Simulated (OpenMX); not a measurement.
**AlAs in OpenMX: the effect of dispersion**

AlAs:

```
CELL_PARAMETERS angstrom
0.00000 2.64846 2.64846
2.64846 0.00000 2.64846
2.64846 2.64846 0.00000
ATOMIC_POSITIONS crystal
As 0.00000 0.00000 0.00000
Al 0.50000 0.50000 0.50000
```

Measurements of this composition are mostly on another form, of space group No. 216.

Alike in all runs:

* Program: OpenMX 3.8.5
* Task: single point
* Functional: PBE
* Potentials or basis: OpenMX 2013 PBE set, As7.0-s3p2d2, Al7.0-s2p2d1, grid cutoff 500 Ry
* k mesh: 7 × 7 × 7
* Occupations: fermi-dirac, width 0.05 eV
* Spin: no spin polarisation

```csv
dispersion,pressure (GPa)
none,?
D3,-1.1
D3(BJ),-2.6
D4,-2.6
```

Question: What does the run with dispersion none give?

Answer: Pressure 0.7 GPa.

Caveats: the basis of atomic orbitals isn't converged, which shifts pressures, moduli and gaps; pairwise dispersion overbinds metals, which lowers pressure and volume (some runs).

Wall-clock times with 2 atoms in the input: PBE+D3 single point, 1.9 min; PBE+D3(BJ) single point, 1.9 min; PBE+D4 single point, 1.9 min; PBE single point, 1.9 min. They ran on one thread of Intel Xeon 6975P-C (Granite Rapids). This isn't a like-for-like benchmark. The hosts were shared with other jobs.
